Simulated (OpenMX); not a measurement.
A run of OpenMX 3.8.5 is set up as follows.

The input MgO2.dat:

```
System.CurrrentDirectory             ./
System.Name                          MgO2
DATA.PATH                            ./DFT_DATA13
level.of.stdout                      1
level.of.fileout                     1
Species.Number                       2
<Definition.of.Atomic.Species
  Mg  Mg7.0-s3p2d1           Mg_PBE13
  O   O6.0-s2p2d1            O_PBE13
Definition.of.Atomic.Species>

Atoms.Number                         12
Atoms.SpeciesAndCoordinates.Unit     FRAC
<Atoms.SpeciesAndCoordinates
    1  Mg   -0.0045910000   -0.0091030000   -0.0088880000   4.000  4.000
    2  Mg    0.4975780000   -0.0094520000    0.4992140000   4.000  4.000
    3  Mg    0.4972360000    0.4924240000   -0.0035390000   4.000  4.000
    4  Mg    0.0046730000    0.5035400000    0.4973840000   4.000  4.000
    5  O     0.5932840000    0.9026510000    0.0816890000   3.000  3.000
    6  O     0.9043630000    0.0884660000    0.5871860000   3.000  3.000
    7  O     0.0911030000    0.5874900000    0.9150870000   3.000  3.000
    8  O     0.4253520000    0.4109480000    0.3984520000   3.000  3.000
    9  O     0.5865260000    0.5949910000    0.5978840000   3.000  3.000
   10  O     0.9083240000    0.4235650000    0.0981600000   3.000  3.000
   11  O     0.0911880000    0.9024110000    0.4180610000   3.000  3.000
   12  O     0.4128270000    0.0845860000    0.9065980000   3.000  3.000
Atoms.SpeciesAndCoordinates>

Atoms.UnitVectors.Unit               Ang
<Atoms.UnitVectors
     4.8286124700    0.0000000000    0.0000000000
     0.0000000000    4.8286124700    0.0000000000
     0.0000000000    0.0000000000    4.8286124700
Atoms.UnitVectors>

scf.XcType                           GGA-PBE
scf.SpinPolarization                 off
scf.ElectronicTemperature            580.226
scf.energycutoff                     500.0
scf.maxIter                          100
scf.EigenvalueSolver                 band
scf.Kgrid                            7 7 7
scf.Mixing.Type                      rmm-diisk
scf.Init.Mixing.Weight               0.05
scf.Min.Mixing.Weight                0.001
scf.Max.Mixing.Weight                0.3
scf.Mixing.History                   25
scf.Mixing.StartPulay                8
scf.criterion                        1.0e-8
scf.stress.tensor                    on
MD.Type                              nomd
```

Potentials or basis: OpenMX 2013 PBE set, Mg7.0-s3p2d1, O6.0-s2p2d1, grid cutoff 500 Ry.

Command:

```sh
$ openmx MgO2.dat -nt 1 > MgO2.std
```

**Question.** Predict the Mulliken charges.

**Answer.** Mg +0.70, +0.67, +0.65, +0.68; O -0.34 e.

**Question.** What does it give for the pressure?

**Answer.** 8.5 GPa.

Forces in eV/Å, atoms in the order of the input:
```
Mg   0.216  0.491  0.481
Mg   0.125  0.475 -0.306
Mg   0.212  0.152 -0.036
Mg  -0.118 -0.445  0.353
O   -0.024 -0.111  0.418
O    0.234  0.193  0.068
O    0.487  0.308 -0.742
O   -0.581 -0.176  0.757
O    0.292 -0.529 -0.467
O   -0.371 -1.136  0.071
O   -0.045  0.461 -0.544
O   -0.438  0.329 -0.061
```

Caveat: an odd mesh through Γ misses points on the zone boundary, where band edges often lie; the basis of atomic orbitals isn't converged, which shifts pressures, moduli and gaps.

The PBE single point behind this (12 atoms in its input) took 10 min of wall time on one thread of Arm Neoverse V2. The host was shared, so the time is rough.
